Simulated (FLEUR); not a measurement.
# CuO (Tenorite) (Cc) in FLEUR: further runs

One crystal, CuO (Tenorite), is run at these levels: LDA, PBEsol, r2SCAN; tasks: band structure.

Program: FLEUR MaX-R8.1 (later development tree). These are calculated values, not measurements. Logs are shortened: lines on timing, memory, paths and dates and some standing lists are left out, and cuts for length are marked.

## 1. The crystal as given

Symmetry: Cc, No. 9, monoclinic system. Conventional cell: a = 4.689 Å, b = 3.427 Å, c = 5.132 Å, α = 90.00°, β = 99.65°, γ = 90.00°. Cu (site symmetry 1) is surrounded by 4 O at 1.91 to 2.02 Å. Around O (site symmetry 1) lie 4 Cu at 1.91 to 2.02 Å.

## 2. Band structure, LDA

The input, inp.xml:

```xml
<?xml version="1.0" encoding="UTF-8" standalone="no"?>
<fleurInput fleurInputVersion="0.39">
   <comment>
      CuO                                                                                                 
   </comment>
   <calculationSetup>
      <cutoffs Kmax="5.24" Gmax="16.2" GmaxXC="16.2" numbands="0"/>
      <scfLoop itmax="60" minDistance="0.00001" maxIterBroyd="15" imix="Anderson" alpha="0.05" precondParam="0.0" spinf="2.0" sdNocoIR="T"/>
      <coreElectrons ctail="T" frcor="F" kcrel="0" coretail_lmax="0"/>
      <xcFunctional name="vwn" relativisticCorrections="F"/>
      <magnetism jspins="1"/>
      <soc l_soc="F" theta="0.0" phi="0.0" spav="F"/>
      <expertModes spex="0" secvar="F"/>
      <geometryOptimization l_f="F" forcealpha="1.0" forcemix="BFGS" epsdisp="0.00001" epsforce="0.00001"/>
      <ldaU l_linMix="F" mixParam="0.05" spinf="1.0"/>
   </calculationSetup>
   <cell>
      <bzIntegration valenceElectrons="50.0" mode="hist" fermiSmearingEnergy="0.00183747">
         <kPointListSelection listName="default-1"/>
         <!-- k-points included here -->
         <xi:include xmlns:xi="http://www.w3.org/2001/XInclude" href="kpts.xml"> </xi:include>
      </bzIntegration>
      <!-- symmetry operations included here -->
[... 33 lines left out ...]
         </electronConfig>
         <energyParameters s="2" p="2" d="3" f="4"/>
         <lo type="SCLO" l="0" n="2" eDeriv="2"/>
         <lo type="SCLO" l="1" n="2" eDeriv="2"/>
         <lo type="SCLO" l="2" n="3" eDeriv="2"/>
      </species>
   </atomSpecies>
   <atomGroups>
      <atomGroup species="Copper (Cu)">
         <relPos label="                   1">.4968000000 .0032000000 1.000/2.000</relPos>
         <relPos label="                   2">.0032000000 .4968000000 .0000000000</relPos>
         <force calculate="T" relaxXYZ="TTT"/>
      </atomGroup>
      <atomGroup species="Oxygen (O)">
         <relPos label="                   3">.4056000000 -.4286000000 -.2463000000</relPos>
         <relPos label="                   4">-.4286000000 .4056000000 .2537000000</relPos>
         <force calculate="T" relaxXYZ="TTT"/>
      </atomGroup>
   </atomGroups>
   <output dos="F" band="F" slice="F">
      <checks vchk="F" cdinf="F"/>
      <bandDOS minEnergy="-.5*Htr" maxEnergy="0.5*Htr" sigma="0.015" storeEVData="T"/>
      <vacuumDOS vacdos="F" integ="F" star="F" nstars="0" locx1="0.0" locy1="0.0" locx2="0.0" locy2="0.0" nstm="0" tworkf="0.0"/>
      <unfoldingBand unfoldBand="F" supercellX="1" supercellY="1" supercellZ="1"/>
      <plotting iplot="0" polar="F">
         <plot TwoD="T" vec1="  1.0  0.0  0.0" vec2="  0.0  1.0  0.0" vec3="  0.0  0.0  1.0" zero="  0.0  0.0  0.0" file="plot"/>
      </plotting>
      <chargeDensitySlicing numkpt="0" minEigenval="0.0" maxEigenval="0.0" nnne="0" pallst="F"/>
      <specialOutput eonly="F"/>
      <moessbauerParams electricFieldGradient="T" isomerShift="T" coreHyperfine="T" valenceHyperfine="T"/>
      <magneticCircularDichroism mcd="F" energyLo="-10.0" energyUp="0.0"/>
   </output>
  <!-- We include the file relax.xml here to enable relaxations (see documentation) -->
  <xi:include xmlns:xi="http://www.w3.org/2001/XInclude" href="relax.xml"> <xi:fallback/> </xi:include>
</fleurInput>
```

The input, crystal.txt:

```
CuO
&input cartesian=F /
2.3446500000  -1.7134000000  0.0000000000
2.3446500000  1.7134000000  0.0000000000
-0.8605543552  0.0000000000  5.0594363927
1.8897261246
1.0 1.0 1.0

4
29 0.4968000000  0.0032000000  0.5000000000
29 0.0032000000  0.4968000000  0.0000000000
8 0.4056000000  0.5714000000  0.7537000000
8 0.5714000000  0.4056000000  0.2537000000

&kpt div1=10 div2=10 div3=5 gamma=T /
```

The input, inp.xml (bands):

```
<?xml version="1.0" encoding="UTF-8" standalone="no"?>
<fleurInput fleurInputVersion="0.39">
   <comment>
      CuO                                                                                                 
   </comment>
   <calculationSetup>
      <cutoffs Kmax="5.24" Gmax="16.2" GmaxXC="16.2" numbands="0"/>
      <scfLoop itmax="60" minDistance="0.00001" maxIterBroyd="15" imix="Anderson" alpha="0.05" precondParam="0.0" spinf="2.0" sdNocoIR="T"/>
      <coreElectrons ctail="T" frcor="F" kcrel="0" coretail_lmax="0"/>
      <xcFunctional name="vwn" relativisticCorrections="F"/>
      <magnetism jspins="1"/>
      <soc l_soc="F" theta="0.0" phi="0.0" spav="F"/>
      <expertModes spex="0" secvar="F"/>
      <geometryOptimization l_f="F" forcealpha="1.0" forcemix="BFGS" epsdisp="0.00001" epsforce="0.00001"/>
      <ldaU l_linMix="F" mixParam="0.05" spinf="1.0"/>
   </calculationSetup>
   <cell>
      <bzIntegration valenceElectrons="50.0" mode="hist" fermiSmearingEnergy="0.00183747">
         <kPointListSelection listName="path-1"/>
         <!-- k-points included here -->
         <xi:include xmlns:xi="http://www.w3.org/2001/XInclude" href="kpts.xml"> </xi:include>
      </bzIntegration>
      <!-- symmetry operations included here -->
      <xi:include xmlns:xi="http://www.w3.org/2001/XInclude" href="sym.xml"> </xi:include>
[... 32 lines left out ...]
         </electronConfig>
         <energyParameters s="2" p="2" d="3" f="4"/>
         <lo type="SCLO" l="0" n="2" eDeriv="2"/>
         <lo type="SCLO" l="1" n="2" eDeriv="2"/>
         <lo type="SCLO" l="2" n="3" eDeriv="2"/>
      </species>
   </atomSpecies>
   <atomGroups>
      <atomGroup species="Copper (Cu)">
         <relPos label="                   1">.4968000000 .0032000000 1.000/2.000</relPos>
         <relPos label="                   2">.0032000000 .4968000000 .0000000000</relPos>
         <force calculate="T" relaxXYZ="TTT"/>
      </atomGroup>
      <atomGroup species="Oxygen (O)">
         <relPos label="                   3">.4056000000 -.4286000000 -.2463000000</relPos>
         <relPos label="                   4">-.4286000000 .4056000000 .2537000000</relPos>
         <force calculate="T" relaxXYZ="TTT"/>
      </atomGroup>
   </atomGroups>
   <output dos="F" band="T" slice="F">
      <checks vchk="F" cdinf="F"/>
      <bandDOS minEnergy="-.5*Htr" maxEnergy="0.5*Htr" sigma="0.015" storeEVData="T"/>
      <vacuumDOS vacdos="F" integ="F" star="F" nstars="0" locx1="0.0" locy1="0.0" locx2="0.0" locy2="0.0" nstm="0" tworkf="0.0"/>
      <unfoldingBand unfoldBand="F" supercellX="1" supercellY="1" supercellZ="1"/>
      <plotting iplot="0" polar="F">
         <plot TwoD="T" vec1="  1.0  0.0  0.0" vec2="  0.0  1.0  0.0" vec3="  0.0  0.0  1.0" zero="  0.0  0.0  0.0" file="plot"/>
      </plotting>
      <chargeDensitySlicing numkpt="0" minEigenval="0.0" maxEigenval="0.0" nnne="0" pallst="F"/>
      <specialOutput eonly="F"/>
      <moessbauerParams electricFieldGradient="T" isomerShift="T" coreHyperfine="T" valenceHyperfine="T"/>
      <magneticCircularDichroism mcd="F" energyLo="-10.0" energyUp="0.0"/>
   </output>
  <!-- We include the file relax.xml here to enable relaxations (see documentation) -->
  <xi:include xmlns:xi="http://www.w3.org/2001/XInclude" href="relax.xml"> <xi:fallback/> </xi:include>
</fleurInput>
```

Potentials or basis: all-electron, FLAPW.

Run with:

```bash
> inpgen -f crystal.txt -profile fastHighL
> # inp.xml edited to the form shown
> fleur_MPI
> fleur_MPI   # second run, on inp.xml (bands)
```

The program printed:

```text
Welcome to FLEUR        (www.flapw.de)
      MaX-Release 8.1          (www.max-centre.eu)

 ========== k-point set info ==========
 Selected k-point list: default-1
 k-point list type: mesh
 10 x 10 x 5
 Number of k points: 141

 ------------Calculation Setup---------------------------
 Number of MPI-tasks      :            1
 Number of PE/node        :            1
 Number of OMP-threads    :            1
 Most efficient MPI parallelization for:
           1           3          47         141
 Additional eigenvalue parallelization possible
 Number of basis functions:          822
 Approximate size of matrices (H+S) per k-point:         0.020 GB
 --------------------------------------------------------
 Iteration:     1   Distance:      49.02685158 me/bohr^3
 Iteration:     2   Distance:      37.26785125 me/bohr^3
 Iteration:     3   Distance:      15.45619113 me/bohr^3
 Iteration:     4   Distance:      12.26487045 me/bohr^3
 Iteration:     5   Distance:       5.67237373 me/bohr^3
 Iteration:     6   Distance:       2.78235130 me/bohr^3
 Iteration:     7   Distance:       1.05093812 me/bohr^3
 Iteration:     8   Distance:       0.12655485 me/bohr^3
 Iteration:     9   Distance:       0.08593460 me/bohr^3
 Iteration:    10   Distance:       0.00938223 me/bohr^3
 Iteration:    11   Distance:       0.01042711 me/bohr^3
 Iteration:    12   Distance:       0.00134976 me/bohr^3
 Iteration:    13   Distance:       0.00090661 me/bohr^3
 Iteration:    14   Distance:       0.00033677 me/bohr^3
 Iteration:    15   Distance:       0.00002538 me/bohr^3
 Iteration:    16   Distance:       0.00002260 me/bohr^3
 Iteration:    17   Distance:       0.00001480 me/bohr^3
 Iteration:    18   Distance:       0.00000528 me/bohr^3

 ********************************************************************
 Run finished successfully
 Stop message:
   all done
 ********************************************************************
```

It took 19 min on 1 thread of Arm Neoverse V2, shared host; peak memory 0.2 GiB.

What came out:

```yaml
Free_energy: -94003.1366 eV
Band_gap_along_the_path: none (metal or under the smearing width)
Valence_electrons_inside_the_program's_atomic_spheres: Cu 16.99; O 4.53 (radii Cu 1.87, O 1.43 bohr)
```

Levels at the corners of the path, in eV from the Fermi level:
```
point  band 21  band 22  band 23  band 24  band 25  band 26  band 27  band 28  band 29  band 30
    Γ    -2.31    -2.20    -2.12    -1.62     0.23     0.92     1.68     5.93     8.02    13.12
    Y    -2.11    -2.11    -1.68    -1.20    -0.63     1.07     3.24     6.85     8.39     9.81
    F    -1.88    -1.82    -1.33    -1.31    -0.65     0.19     4.13     6.01     8.53     9.32
    L    -1.63    -1.63    -1.28    -1.28    -0.42    -0.42     5.09     5.09     8.82     8.82
    I    -1.78    -1.78    -1.47    -1.47    -0.29    -0.29     5.73     5.73     8.90     8.90
   I1    -1.78    -1.78    -1.47    -1.47    -0.29    -0.29     5.73     5.73     8.90     8.90
    Z    -2.21    -2.21    -1.45    -1.45     0.24     0.24     3.87     3.87    11.51    11.51
   F1    -1.88    -1.82    -1.33    -1.31    -0.65     0.19     4.13     6.01     8.53     9.32
    Y    -2.11    -2.11    -1.68    -1.20    -0.63     1.07     3.24     6.85     8.39     9.81
   X1    -2.04    -1.97    -1.39    -1.34    -1.27     0.89     4.77     7.04     7.49     9.67
    X    -2.04    -1.97    -1.39    -1.34    -1.27     0.89     4.77     7.04     7.49     9.67
    Γ    -2.31    -2.20    -2.12    -1.62     0.23     0.92     1.68     5.93     8.02    13.12
    N    -2.01    -1.57    -1.47    -1.38    -0.04     0.29     4.73     6.18     6.83    10.92
    M    -2.17    -2.12    -1.72    -1.58    -0.08     0.74     5.01     6.38     7.94     8.38
    Γ    -2.31    -2.20    -2.12    -1.62     0.23     0.92     1.68     5.93     8.02    13.12
```

Core levels (eV from the Fermi level):
```csv
atom,levels
1 Cu,"1s1/2 -8828.7, 2s1/2 -1057.9, 2p1/2 -927.6, 2p3/2 -907.2"
2 Cu,"1s1/2 -8828.7, 2s1/2 -1057.9, 2p1/2 -927.6, 2p3/2 -907.2"
3 O,1s1/2 -502.7
4 O,1s1/2 -502.7
```

Caveat: the run has no spin polarisation; semilocal functionals often make such compounds metallic where correlation or magnetic order opens a gap, which also shifts bond lengths.

## 3. Band structure, PBEsol

Changes to inp.xml since step 2:

```diff
@@ -9,3 +9,3 @@
       <coreElectrons ctail="T" frcor="F" kcrel="0" coretail_lmax="0"/>
-      <xcFunctional name="vwn" relativisticCorrections="F"/>
+      <xcFunctional name="PBEs" relativisticCorrections="F"/>
       <magnetism jspins="1"/>
```

crystal.txt is that of step 2.

Changes to inp.xml (bands) since step 2:

```diff
@@ -9,3 +9,3 @@
       <coreElectrons ctail="T" frcor="F" kcrel="0" coretail_lmax="0"/>
-      <xcFunctional name="vwn" relativisticCorrections="F"/>
+      <xcFunctional name="PBEs" relativisticCorrections="F"/>
       <magnetism jspins="1"/>
```

Potentials or basis: all-electron, FLAPW.

Run with:

```bash
> inpgen -f crystal.txt -profile fastHighL
> # inp.xml edited to the form shown
> fleur_MPI
> fleur_MPI   # second run, on inp.xml (bands)
```

Run time: 20 min. Hardware: 1 thread of Arm Neoverse V2, shared host; peak memory 0.19 GiB.

It converged, with:

* Free energy: -94079.3687 eV
* Band gap along the path: none (metal or under the smearing width)
* Valence electrons inside the program's atomic spheres: Cu 16.98; O 4.54 (radii Cu 1.87, O 1.43 bohr)

Levels at the corners of the path, in eV from the Fermi level:
| point | band 22 | band 23 | band 24 | band 25 | band 26 | band 27 | band 28 | band 29 |
| --- | --- | --- | --- | --- | --- | --- | --- | --- |
| Γ | -2.19 | -2.11 | -1.62 | 0.22 | 0.92 | 1.62 | 5.86 | 8.05 |
| Y | -2.10 | -1.66 | -1.19 | -0.63 | 1.07 | 3.20 | 6.90 | 8.41 |
| F | -1.82 | -1.33 | -1.30 | -0.65 | 0.19 | 4.10 | 6.01 | 8.56 |
| L | -1.64 | -1.28 | -1.28 | -0.42 | -0.42 | 5.08 | 5.08 | 8.87 |
| I | -1.78 | -1.47 | -1.47 | -0.29 | -0.29 | 5.73 | 5.73 | 8.95 |
| I1 | -1.78 | -1.47 | -1.47 | -0.29 | -0.29 | 5.73 | 5.73 | 8.95 |
| Z | -2.21 | -1.46 | -1.46 | 0.25 | 0.25 | 3.82 | 3.82 | 11.52 |
| F1 | -1.82 | -1.33 | -1.30 | -0.65 | 0.19 | 4.10 | 6.01 | 8.56 |
| Y | -2.10 | -1.66 | -1.19 | -0.63 | 1.07 | 3.20 | 6.90 | 8.41 |
| X1 | -1.97 | -1.39 | -1.33 | -1.27 | 0.89 | 4.75 | 7.06 | 7.54 |
| X | -1.97 | -1.39 | -1.33 | -1.27 | 0.89 | 4.75 | 7.06 | 7.54 |
| Γ | -2.19 | -2.11 | -1.62 | 0.22 | 0.92 | 1.62 | 5.86 | 8.05 |
| N | -1.57 | -1.48 | -1.38 | -0.04 | 0.29 | 4.74 | 6.15 | 6.85 |
| M | -2.12 | -1.71 | -1.58 | -0.08 | 0.74 | 4.99 | 6.42 | 7.92 |
| Γ | -2.19 | -2.11 | -1.62 | 0.22 | 0.92 | 1.62 | 5.86 | 8.05 |

Core levels (eV from the Fermi level):
| atom | levels |
| --- | --- |
| 1 Cu | 1s1/2 -8838.6, 2s1/2 -1059.2, 2p1/2 -927.9, 2p3/2 -907.4 |
| 2 Cu | 1s1/2 -8838.6, 2s1/2 -1059.2, 2p1/2 -927.9, 2p3/2 -907.4 |
| 3 O | 1s1/2 -504.9 |
| 4 O | 1s1/2 -504.9 |

Caveat: the run has no spin polarisation; semilocal functionals often make such compounds metallic where correlation or magnetic order opens a gap, which also shifts bond lengths.

## 4. Band structure, r2SCAN

Changes to inp.xml since step 3:

```diff
@@ -7,5 +7,8 @@
       <cutoffs Kmax="5.24" Gmax="16.2" GmaxXC="16.2" numbands="0"/>
-      <scfLoop itmax="60" minDistance="0.00001" maxIterBroyd="15" imix="Anderson" alpha="0.05" precondParam="0.0" spinf="2.0" sdNocoIR="T"/>
-      <coreElectrons ctail="T" frcor="F" kcrel="0" coretail_lmax="0"/>
-      <xcFunctional name="PBEs" relativisticCorrections="F"/>
+      <scfLoop itmax="80" minDistance="0.0001" maxIterBroyd="30" imix="Anderson" alpha="0.05" precondParam="0.0" spinf="2.0" sdNocoIR="T"/>
+      <coreElectrons ctail="F" frcor="F" kcrel="0" coretail_lmax="0"/>
+      <xcFunctional name="LibXC" relativisticCorrections="F">
+         <LibXCName exchange="mgga_x_r2scan" correlation="mgga_c_r2scan"/>
+         <AuxGGA exchange="117" correlation="130"/>
+      </xcFunctional>
       <magnetism jspins="1"/>
```

crystal.txt is that of step 3.

Changes to inp.xml (bands) since step 3:

```diff
@@ -7,5 +7,8 @@
       <cutoffs Kmax="5.24" Gmax="16.2" GmaxXC="16.2" numbands="0"/>
-      <scfLoop itmax="60" minDistance="0.00001" maxIterBroyd="15" imix="Anderson" alpha="0.05" precondParam="0.0" spinf="2.0" sdNocoIR="T"/>
-      <coreElectrons ctail="T" frcor="F" kcrel="0" coretail_lmax="0"/>
-      <xcFunctional name="PBEs" relativisticCorrections="F"/>
+      <scfLoop itmax="80" minDistance="0.0001" maxIterBroyd="30" imix="Anderson" alpha="0.05" precondParam="0.0" spinf="2.0" sdNocoIR="T"/>
+      <coreElectrons ctail="F" frcor="F" kcrel="0" coretail_lmax="0"/>
+      <xcFunctional name="LibXC" relativisticCorrections="F">
+         <LibXCName exchange="mgga_x_r2scan" correlation="mgga_c_r2scan"/>
+         <AuxGGA exchange="117" correlation="130"/>
+      </xcFunctional>
       <magnetism jspins="1"/>
```

Run with:

```bash
> inpgen -f crystal.txt -profile fastHighL
> # inp.xml edited to the form shown
> fleur_MPI
> fleur_MPI   # second run, on inp.xml (bands)
```

Wall time 19 min (1 thread of Arm Neoverse V2, shared host); peak memory 0.29 GiB.

Results (log left out):

- Free energy: -94176.0798 eV
- Band gap along the path: none (metal or under the smearing width)
- Valence electrons inside the program's atomic spheres: Cu 16.99; O 4.58 (radii Cu 1.87, O 1.43 bohr)

Levels at the corners of the path, in eV from the Fermi level:
```
point  band 22  band 23  band 24  band 25  band 26  band 27  band 28  band 29
    Γ    -2.42    -2.32    -1.88     0.18     0.94     1.99     6.49     8.66
    Y    -2.28    -1.68    -1.40    -0.77     1.10     3.71     7.49     8.99
    F    -2.03    -1.51    -1.44    -0.70     0.23     4.59     6.55     9.18
    L    -1.84    -1.48    -1.48    -0.38    -0.38     5.58     5.58     9.55
    I    -1.99    -1.66    -1.66    -0.28    -0.28     6.25     6.25     9.64
   I1    -1.99    -1.66    -1.66    -0.28    -0.28     6.25     6.25     9.64
    Z    -2.43    -1.67    -1.67     0.25     0.25     4.26     4.26    12.26
   F1    -2.03    -1.51    -1.44    -0.70     0.23     4.59     6.55     9.18
    Y    -2.28    -1.68    -1.40    -0.77     1.10     3.71     7.49     8.99
   X1    -2.22    -1.56    -1.46    -1.33     0.92     5.23     7.61     8.16
    X    -2.22    -1.56    -1.46    -1.33     0.92     5.23     7.61     8.16
    Γ    -2.42    -2.32    -1.88     0.18     0.94     1.99     6.49     8.66
    N    -1.79    -1.67    -1.56    -0.01     0.30     5.27     6.78     7.41
    M    -2.36    -1.86    -1.78    -0.13     0.74     5.52     6.96     8.60
    Γ    -2.42    -2.32    -1.88     0.18     0.94     1.99     6.49     8.66
```

Core levels (eV from the Fermi level):
| atom | levels |
| --- | --- |
| 1 Cu | 1s1/2 -8847.2, 2s1/2 -1059.7, 2p1/2 -927.7, 2p3/2 -907.2 |
| 2 Cu | 1s1/2 -8847.2, 2s1/2 -1059.7, 2p1/2 -927.7, 2p3/2 -907.2 |
| 3 O | 1s1/2 -506.7 |
| 4 O | 1s1/2 -506.7 |

Caveat: the meta-GGA is that of a development version, with a GGA for the radial functions and cores and without core tails; the run has no spin polarisation; semilocal functionals often make such compounds metallic where correlation or magnetic order opens a gap, which also shifts bond lengths.
